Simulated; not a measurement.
Method: DFT PBE, scalar-relativistic, plane waves, PAW.

Plane waves to 420 eV, a k mesh through Γ of 10×10×10 on the computed 4-atom cell and Gaussian smearing (0.10 eV); no spin polarisation.

Structure with the computed forces (eV/Å) in the last three columns:

```xyz
4
Lattice="3.8424 -0.0019 -0.0105 -0.0019 3.8824 -0.0389 -0.0105 -0.0389 3.8471" Properties=species:S:1:pos:R:3:forces:R:3 pbc="T T T" pressure_GPa=14.06
Zn    0.0068   -0.0013   -0.0276   -0.0740    0.1120    0.2470
Pt   -0.0055    1.9369    1.9054   -0.0740   -0.3600   -0.0670
Pt    1.8825   -0.0371    1.9372    0.3900    0.4400   -0.2360
Pt    1.9462    1.9431   -0.0173   -0.2420   -0.1920    0.0570
```

Stress tensor (GPa, compression positive):

```
14.38  0.27  0.63
 0.27 13.41  2.46
 0.63  2.46 14.39
```

Spin–orbit coupling is left out, which can shift energies with elements as heavy as these.

Time and hardware: the PBE single point behind this (4 atoms in its input) took 48 s (wall time) on one thread (processor not recorded). The program was a development build.
